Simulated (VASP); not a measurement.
# WS2 in VASP: further runs

The runs below take WS2 through single point, relaxation of the atoms, with PBE+D3(BJ).

Program: VASP 6.6.1. These are calculated values, not measurements. Logs are shortened: lines on timing, memory, paths and dates and some standing lists are left out, and cuts for length are marked.

## Step 1: The structure

The cell holds a slab with vacuum, 9 atoms: a = 3.154 Å, b = 3.154 Å, c = 30.292 Å, α = 90.00°, β = 90.00°, γ = 120.00°.

## Step 2: Single point, PBE+D3(BJ)

The input, INCAR:

```
PREC = Accurate
ENCUT = 520
EDIFF = 1E-6
ISMEAR = 0
SIGMA = 0.03
LREAL = False
LASPH = True
NELM = 80
ALGO = Normal
ISIF = 2
LWAVE = False
LCHARG = False
LDIPOL = True
IDIPOL = 3
DIPOL = 0.5 0.5 0.500
GGA = PE
IVDW = 12
NBANDS = 49
LVHAR = True
LVACPOTAV = True
ICORELEVEL = 1
KPAR = 4
```

The input, KPOINTS:

```
Automatic mesh
0
Gamma
  9 9 1
```

The input, POSCAR:

```
WS2
1.0
    3.1541052000      0.0000000000      0.0000000000
   -1.5770529000      2.7315348300      0.0000000000
    0.0000000000      0.0000000000     30.2919744800
S W
6 3
Direct
    0.6666670000      0.3333340000      0.2475903300
    0.6666670000      0.3333340000      0.3515678900
    0.3333330000      0.6666660000      0.4480112200
    0.3333330000      0.6666660000      0.5519887800
    0.6666670000      0.3333340000      0.6484321100
    0.6666670000      0.3333340000      0.7524096700
    0.3333330000      0.6666660000      0.2995791100
    0.6666670000      0.3333340000      0.5000000000
    0.3333330000      0.6666660000      0.7004208900
```

Potentials or basis: VASP PAW PBE potentials, release 64 (S, W_sv).

On the command line:

```bash
cat potpaw_PBE.64/S/POTCAR potpaw_PBE.64/W_sv/POTCAR > POTCAR
mpirun -np 4 vasp_std > vasp.out
```

OUTCAR:

```text
PREC = Accurate
   ENCUT = 520
   EDIFF = 1E-6
   ISMEAR = 0
   LREAL = False
   LASPH = True
   NELM = 80
   ISIF = 2
   GGA = PE
   IVDW = 12
 IVDW          = 12

 ion  position               nearest neighbor table
   1  0.667  0.333  0.248-   7 2.41   7 2.41   7 2.41
   2  0.667  0.333  0.352-   7 2.41   7 2.41   7 2.41
   3  0.333  0.667  0.448-   8 2.41   8 2.41   8 2.41
   4  0.333  0.667  0.552-   8 2.41   8 2.41   8 2.41
   5  0.667  0.333  0.648-   9 2.41   9 2.41   9 2.41
   6  0.667  0.333  0.752-   9 2.41   9 2.41   9 2.41
   7  0.333  0.667  0.300-   2 2.41   1 2.41   2 2.41   1 2.41   2 2.41   1 2.41
   8  0.667  0.333  0.500-   3 2.41   4 2.41   3 2.41   4 2.41   3 2.41   4 2.41
   9  0.333  0.667  0.700-   5 2.41   6 2.41   5 2.41   6 2.41   5 2.41   6 2.41

  LATTYP: Found a hexagonal cell.
 ALAT       =     3.1541052000
 C/A-ratio  =     9.6039835577

  Lattice vectors:

 A1 = (   3.1541052000,   0.0000000000,   0.0000000000)
 A2 = (  -1.5770529000,   2.7315348300,   0.0000000000)
 A3 = (   0.0000000000,   0.0000000000,  30.2919744800)

Analysis of symmetry for initial positions (statically):
=====================================================================
 Subroutine PRICEL returns:
 Original cell was already a primitive cell.

 Routine SETGRP: Setting up the symmetry group for a
 hexagonal supercell.

 Subroutine GETGRP returns: Found 12 space group operations
 (whereof 12 operations were pure point group operations)
 out of a pool of 24 trial point group operations.

The static configuration has the point symmetry D_3h.

Analysis of symmetry for dynamics (positions and initial velocities):
=====================================================================
 Subroutine PRICEL returns:
 Original cell was already a primitive cell.

 Routine SETGRP: Setting up the symmetry group for a
 hexagonal supercell.

 Subroutine GETGRP returns: Found 12 space group operations
 (whereof 12 operations were pure point group operations)
 out of a pool of 24 trial point group operations.

The dynamic configuration has the point symmetry D_3h.

 Subroutine INISYM returns: Found 12 space group operations
 (whereof 12 operations are pure point group operations),
 and found     1 'primitive' translations

----------------------------------------------------------------------------------------

                                     Primitive cell

  volume of cell :     260.9820

  direct lattice vectors                    reciprocal lattice vectors
     3.154105200  0.000000000  0.000000000     0.317047130  0.183047307  0.000000000
    -1.577052900  2.731534830  0.000000000     0.000000000  0.366094545  0.000000000
     0.000000000  0.000000000 30.291974480     0.000000000  0.000000000  0.033012044

  length of vectors
     3.154105200  3.154105004 30.291974480     0.366094522  0.366094545  0.033012044

  position of ions in fractional coordinates (direct lattice)
     0.666667000  0.333334000  0.247590330
     0.666667000  0.333334000  0.351567890
     0.333333000  0.666666000  0.448011220
     0.333333000  0.666666000  0.551988780
     0.666667000  0.333334000  0.648432110
     0.666667000  0.333334000  0.752409670
     0.333333000  0.666666000  0.299579110
     0.666667000  0.333334000  0.500000000
     0.333333000  0.666666000  0.700420890

  ion indices of the primitive-cell ions
   primitive index   ion index
                 1           1
                 2           2
                 3           3
                 4           4
                 5           5
                 6           6
                 7           7
                 8           8
                 9           9

----------------------------------------------------------------------------------------

 KPOINTS: Automatic mesh

Automatic generation of k-mesh.
 Grid dimensions read from file:
 generate k-points for:    9    9    1

 Generating k-lattice:

  Cartesian coordinates                     Fractional coordinates (reciprocal lattice)
     0.035227459  0.020338590  0.000000000     0.111111111 -0.000000000  0.000000000
     0.000000000  0.040677172  0.000000000     0.000000000  0.111111111  0.000000000
     0.000000000  0.000000000  0.033012044     0.000000000  0.000000000  1.000000000

  Length of vectors
     0.040677169  0.040677172  0.033012044

  Shift w.r.t. Gamma in fractional coordinates (k-lattice)
     0.000000000  0.000000000  0.000000000

 Subroutine IBZKPT returns following result:
 ===========================================

 Found     12 irreducible k-points:

 Following reciprocal coordinates:
            Coordinates               Weight
  0.000000  0.000000  0.000000      1.000000
  0.111111  0.000000  0.000000      6.000000
  0.222222  0.000000  0.000000      6.000000
  0.333333  0.000000  0.000000      6.000000
  0.444444  0.000000  0.000000      6.000000
  0.111111  0.111111  0.000000      6.000000
  0.222222  0.111111  0.000000     12.000000
  0.333333  0.111111  0.000000     12.000000
  0.444444  0.111111  0.000000      6.000000
  0.222222  0.222222  0.000000      6.000000
  0.333333  0.222222  0.000000     12.000000
  0.333333  0.333333  0.000000      2.000000
   k-points           NKPTS =     12   k-points in BZ     NKDIM =     12   number of bands    NBANDS=     49
   number of dos      NEDOS =    301   number of ions     NIONS =      9
   total plane-waves  NPLWV = 138240
   dimension x,y,z NGX =    24 NGY =   24 NGZ =  240
   dimension x,y,z NGXF=    48 NGYF=   48 NGZF=  480
   ions per type =               6   3
   NGX,Y,Z   is equivalent  to a cutoff of  12.65, 12.65, 13.17 a.u.
   NGXF,Y,Z  is equivalent  to a cutoff of  25.30, 25.30, 26.34 a.u.
 SYSTEM =  unknown system
   PREC   = accura    normal or accurate (medium, high low for compatibility)
   ISTART =      0    job   : 0-new  1-cont  2-samecut
   ICHARG =      2    charge: 1-file 2-atom 10-const
   ISPIN  =      1    spin polarized calculation?
   LNONCOLLINEAR =      F non collinear calculations
   LSORBIT =      F    spin-orbit coupling
   LASPH  =      T    aspherical Exc in radial PAW
   ENCUT  =  520.0 eV  38.22 Ry    6.18 a.u.   5.86  5.86 56.32*2*pi/ulx,y,z
   NELM   =     80;   NELMIN=  2; NELMDL= -5     # of ELM steps
   EDIFF  = 0.1E-05   stopping-criterion for ELM
   LREAL  =      F    real-space projection
   EDIFFG = 0.1E-04   stopping-criterion for IOM
   NSW    =      0    number of steps for IOM
   IBRION =     -1    ionic relax: 0-MD 1-quasi-New 2-CG
   NFREE  =      0    steps in history (QN), initial steepest desc. (CG)
   ISIF   =      2    stress and relaxation
   ISYM   =      2    0-nonsym 1-usesym 2-fastsym
   POTIM  = 0.5000    time-step for ionic-motion
   TEBEG  =    0.0;   TEEND  =   0.0 temperature during run
   PSTRESS=    0.0 pullay stress
   NELECT =      78.0000    total number of electrons
   NUPDOWN=      -1.0000    fix difference up-down
   EMIN   =  10.00;   EMAX   =-10.00  energy-range for DOS
   EFERMI =   0.00;   METHOD = LEGACY
   ISMEAR =     0;   SIGMA  =   0.03  broadening in eV -4-tet -1-fermi 0-gaus
   EFERMI_NEDOS =   21; number of points for ismear=-14 and -15
   IALGO  =     38    algorithm
   IMIX   =      4    mixing-type and parameters
     AMIX     =   0.40;   BMIX     =  1.00
     AMIX_MAG =   1.60;   BMIX_MAG =  1.00
  volume/ion in A,a.u.               =      29.00       195.69
  Fermi-wavevector in a.u.,A,eV,Ry     =   1.094551  2.068402 16.300364  1.198043
  Thomas-Fermi vector in A             =   2.230858
   LORBIT       =      0    0 simple, 1 ext, 2 COOP (PROOUT), +10 PAW based schemes
   GGA     = PE    functional components
   LHFCALC =     F    Hartree Fock is set to
   AEXX    =    0.0000 exact exchange contribution
   IVDW    =    12    specifies the selected vdW correction
   LEPSILON=     F    determine dielectric tensor
   LRPA    =     F    only Hartree local field effects (RPA)
 non-spin polarized calculation
 Gauss-broadening in eV      SIGMA  =   0.03
  energy-cutoff  :      520.00
  volume of cell :      260.98
 maximum number of plane-waves:      7066
 NGX is ok and might be reduce to    24
   NGX = 11   NGY = 11   NGZ =113

 dipolmoment           0.000000      0.000000     -0.000000 electrons x Angstroem

 number of electron      77.9999985 magnetization

 dipolmoment           0.000000      0.000000      0.000000 electrons x Angstroem

 Free energy of the ion-electron system (eV)
  ---------------------------------------------------
  ext. energy  EPLUGINS =         0.00000000
  ---------------------------------------------------
  free energy    TOTEN  =       -70.84896283 eV

  energy without entropy =      -70.84896283  energy(sigma->0) =      -70.84896283

 the core state eigenenergies are
   1-  1s  -2397.4066  2s   -203.4811  2p   -148.2538
   2-  1s  -2397.4178  2s   -203.4965  2p   -148.2689
   3-  1s  -2397.4252  2s   -203.5031  2p   -148.2756
   4-  1s  -2397.4252  2s   -203.5031  2p   -148.2756
   5-  1s  -2397.4178  2s   -203.4965  2p   -148.2689
   6-  1s  -2397.4066  2s   -203.4811  2p   -148.2538
   7-  1s -69461.1145  2s -11981.6659  2p -10475.2718  3s  -2754.2633  3p  -2308.3764
       3d  -1796.3379  4s   -562.7097  4p   -416.4958  4d   -231.3760  4f    -26.2741

   8-  1s -69461.1164  2s -11981.6676  2p -10475.2735  3s  -2754.2652  3p  -2308.3783
       3d  -1796.3398  4s   -562.7119  4p   -416.4980  4d   -231.3783  4f    -26.2765

   9-  1s -69461.1145  2s -11981.6659  2p -10475.2718  3s  -2754.2633  3p  -2308.3764
       3d  -1796.3379  4s   -562.7097  4p   -416.4958  4d   -231.3760  4f    -26.2741

 E-fermi :   2.8200     XC(G=0):  -7.0101

 val. band max:        2.5352392553   @ k =   0.0000   0.0000   0.0000
 cond. band min:       3.7826309031   @ k =   0.2222   0.1111   0.0000
 fundamental gap:      1.2473916478
 Fermi energy:         2.8199572592

 k-point     1 :       0.0000    0.0000    0.0000
  band No.  band energies     occupation
      1     -72.0006      2.00000
      2     -71.9974      2.00000
      3     -71.9974      2.00000
      4     -36.2581      2.00000
      5     -36.2548      2.00000
      6     -36.2548      2.00000
[... 613 lines left out ...]
     48       6.0656      0.00000
     49       7.5182      0.00000

------------------------ aborting loop because EDIFF is reached ----------------------------------------

 Edisp (eV)   -3.52985

 E8    (eV) :    -1.5158

  FORCE on cell =-STRESS in cart. coord.  units (eV):
  Direction    XX          YY          ZZ          XY          YZ          ZX
  --------------------------------------------------------------------------------------
  -------------------------------------------------------------------------------------
  Total       0.21148     0.21148     0.18600    -0.00000    -0.00000     0.00000
  in kB       1.29826     1.29826     1.14186    -0.00000    -0.00000     0.00000
  external pressure =        1.25 kB  Pullay stress =        0.00 kB

 VOLUME and BASIS-vectors are now :
 -----------------------------------------------------------------------------
  energy-cutoff  :      520.00
  volume of cell :      260.98
      direct lattice vectors                 reciprocal lattice vectors
     3.154105200  0.000000000  0.000000000     0.317047130  0.183047307  0.000000000
    -1.577052900  2.731534830  0.000000000     0.000000000  0.366094545  0.000000000
     0.000000000  0.000000000 30.291974480     0.000000000  0.000000000  0.033012044

 POSITION                                       TOTAL-FORCE (eV/Angst)
 -----------------------------------------------------------------------------------
      1.57705      0.91051      7.50000        -0.000000     -0.000000     -0.052638
      1.57705      0.91051     10.64969         0.000000      0.000000      0.016508
     -0.00000      1.82102     13.57114        -0.000000      0.000000     -0.000221
     -0.00000      1.82102     16.72083        -0.000000      0.000000      0.000221
      1.57705      0.91051     19.64229        -0.000000      0.000000     -0.016508
      1.57705      0.91051     22.79197        -0.000000     -0.000000      0.052638
     -0.00000      1.82102      9.07484         0.000000     -0.000000      0.029019
      1.57705      0.91051     15.14599         0.000000      0.000000      0.000000
     -0.00000      1.82102     21.21713         0.000000     -0.000000     -0.029019
 -----------------------------------------------------------------------------------
    total drift:                                0.000003      0.000159      0.000000

  FREE ENERGIE OF THE ION-ELECTRON SYSTEM (eV)
  ---------------------------------------------------
  free  energy   TOTEN  =       -74.3788145003 eV

  energy  without entropy=      -74.3788145003  energy(sigma->0) =      -74.37881450

 vacuum level on the upper side and lower side of the slab         7.651         7.651
```

Wall time 90 s (4 MPI ranks of Intel Xeon Platinum 8488C (Sapphire Rapids), shared host); peak memory 0.41 GiB.

Results:

```
Free energy                            : -74.3788 eV
Largest force                          : 0.053 eV/Å
Band gap on the k mesh                 : 1.25 eV, indirect (least direct gap 1.86 eV)
Dispersion energy per atom             : -0.392 eV
Ionisation potential of the upper face : 5.12 eV
```

Forces on the atoms (eV/Å):
```
S    0.000  0.000 -0.053
S    0.000  0.000  0.017
S    0.000  0.000  0.000
S    0.000  0.000  0.000
S    0.000  0.000 -0.017
S    0.000  0.000  0.053
W    0.000  0.000  0.029
W    0.000  0.000  0.000
W    0.000  0.000 -0.029
```

Core levels (eV, on the scale of the bands):
```tsv
atom	levels
1 S	1s -2397.4, 2s -203.5, 2p -148.3
2 S	1s -2397.4, 2s -203.5, 2p -148.3
3 S	1s -2397.4, 2s -203.5, 2p -148.3
4 S	1s -2397.4, 2s -203.5, 2p -148.3
5 S	1s -2397.4, 2s -203.5, 2p -148.3
6 S	1s -2397.4, 2s -203.5, 2p -148.3
```

Caveat: spin-orbit coupling is left out, which moves the levels of the heavy elements. As with any semilocal functional, this PBE gap is likely too small.

## Step 3: Relaxation of the atoms, PBE+D3(BJ)

The input, INCAR:

```
SYSTEM = WS2
  PREC = Accurate
  ENCUT = 520
  EDIFF = 1E-6
  ISMEAR = 0
  SIGMA = 0.03
  LREAL = .False.
  LASPH = .True.
  NELM = 80
  ALGO = Normal
  ISIF = 2
  LWAVE = .False.
  LCHARG = .False.
  LDIPOL = .True.
  IDIPOL = 3
  DIPOL = 0.5 0.5 0.500
  GGA = PE
  IVDW = 12
  IBRION = 2
  NSW = 80
  EDIFFG = -0.02
  KPAR = 4
```

The input, KPOINTS:

```
regular mesh
0
Gamma
  9 9 1
  0 0 0
```

POSCAR is that of step 2.

Potentials or basis: VASP PAW PBE potentials, release 64 (S, W_sv).

On the command line:

```bash
cat potpaw_PBE.64/S/POTCAR potpaw_PBE.64/W_sv/POTCAR > POTCAR
mpirun -np 4 vasp_std > vasp.out
```

Run time: 2.6 min. Hardware: 4 MPI ranks of Intel Xeon Platinum 8488C (Sapphire Rapids), shared host; peak memory 0.45 GiB.

The run converged. Its results:

| Property | Result |
| --- | --- |
| Free energy | -74.3790 eV |
| Energy gained by relaxing | 0.0 meV/atom |
| Ionic steps | 4 |
| Largest force after relaxing | 0.013 eV/Å |
| Band gap on the k mesh | 1.25 eV, indirect (least direct gap 1.86 eV) |
| Dispersion energy per atom | -0.392 eV |

Forces on the atoms (eV/Å):
```
S    0.000  0.000  0.000
S    0.000  0.000 -0.013
S    0.000  0.000  0.001
S    0.000  0.000 -0.001
S    0.000  0.000  0.013
S    0.000  0.000  0.000
W    0.000  0.000  0.005
W    0.000  0.000  0.000
W    0.000  0.000 -0.005
```

Step by step:
```
step  energy change (eV)  largest force (eV/Å)  pressure (GPa)
   1              0.0000                0.0526            0.12
   2             -0.0001                0.0457            0.05
   3             -0.0001                0.0217            0.08
   4             -0.0001                0.0129            0.04
```

Final structure:
```
S W
1.0
     3.15411    0.00000    0.00000
    -1.57705    2.73153    0.00000
     0.00000    0.00000   30.29197
S W
6 3
Direct
  0.66667 0.33333 0.24751
  0.66667 0.33333 0.35162
  0.33333 0.66667 0.44801
  0.33333 0.66667 0.55199
  0.66667 0.33333 0.64838
  0.66667 0.33333 0.75249
  0.33333 0.66667 0.29959
  0.66667 0.33333 0.50000
  0.33333 0.66667 0.70041
```

Levels at points of the mesh, in eV from the valence-band top:
| k point | band 37 | band 38 | band 39 | band 40 | band 41 | band 42 |
| --- | --- | --- | --- | --- | --- | --- |
| (0.00, 0.00, 0.00) | -0.97 | -0.37 | 0.00 | 2.37 | 2.37 | 2.38 |

Caveat: spin-orbit coupling is left out, which moves the levels of the heavy elements.

## Step 4: Single point, PBE+D3(BJ)

The input, INCAR:

```
PREC = Accurate
ENCUT = 520
EDIFF = 1E-6
ISMEAR = 0
SIGMA = 0.03
LREAL = False
LASPH = True
NELM = 80
ALGO = Normal
ISIF = 2
LWAVE = False
LCHARG = False
LDIPOL = True
IDIPOL = 3
DIPOL = 0.5 0.5 0.500
GGA = PE
IVDW = 12
NBANDS = 49
LVHAR = True
LVACPOTAV = True
ICORELEVEL = 1
KPAR = 4
```

The input, KPOINTS:

```
Automatic mesh
0
Gamma
  9 9 1
```

The input, POSCAR:

```
WS2                                     
1.0
    3.1541052000      0.0000000000      0.0000000000
   -1.5770529000      2.7315348300      0.0000000000
    0.0000000000      0.0000000000     30.2919744800
  S               W             
     6     3
Direct
     0.6666669999999968    0.3333340000000007    0.2475085860592608
     0.6666669999999968    0.3333340000000007    0.3516199385733206
     0.3333330000000032    0.6666659999999993    0.4480110310778891
     0.3333330000000032    0.6666659999999993    0.5519889689221109
     0.6666669999999968    0.3333340000000007    0.6483800614266794
     0.6666669999999968    0.3333340000000007    0.7524914139407392
     0.3333330000000032    0.6666659999999993    0.2995876940260072
     0.6666669999999968    0.3333340000000007    0.5000000000000000
     0.3333330000000032    0.6666659999999993    0.7004123059739928
```

On the command line:

```bash
cat potpaw_PBE.64/S/POTCAR potpaw_PBE.64/W_sv/POTCAR > POTCAR
mpirun -np 4 vasp_std > vasp.out
```

It took 92 s on 4 MPI ranks of Intel Xeon Platinum 8488C (Sapphire Rapids), shared host; peak memory 0.42 GiB.

It converged, with:

| Item | Value |
| --- | --- |
| Free energy | -74.3790 eV |
| Largest force | 0.013 eV/Å |
| Band gap on the k mesh | 1.25 eV, indirect (least direct gap 1.86 eV) |
| Dispersion energy per atom | -0.392 eV |
| Ionisation potential of the upper face | 5.12 eV |

Forces on the atoms (eV/Å):
```
S    0.000  0.000  0.000
S    0.000  0.000 -0.013
S    0.000  0.000  0.001
S    0.000  0.000 -0.001
S    0.000  0.000  0.013
S    0.000  0.000  0.000
W    0.000  0.000  0.005
W    0.000  0.000  0.000
W    0.000  0.000 -0.005
```

Levels at points of the mesh, in eV from the valence-band top:
```tsv
k point	band 37	band 38	band 39	band 40	band 41	band 42
(0.00, 0.00, 0.00)	-0.97	-0.37	0.00	2.37	2.37	2.38
```

Core levels (eV, on the scale of the bands):
| atom | levels |
| --- | --- |
| 1 S | 1s -2397.4, 2s -203.5, 2p -148.3 |
| 2 S | 1s -2397.4, 2s -203.5, 2p -148.3 |
| 3 S | 1s -2397.4, 2s -203.5, 2p -148.3 |
| 4 S | 1s -2397.4, 2s -203.5, 2p -148.3 |
| 5 S | 1s -2397.4, 2s -203.5, 2p -148.3 |
| 6 S | 1s -2397.4, 2s -203.5, 2p -148.3 |

Caveat: spin-orbit coupling is left out, which moves the levels of the heavy elements. A hybrid or GW would open this gap; PBE tends to underestimate it.
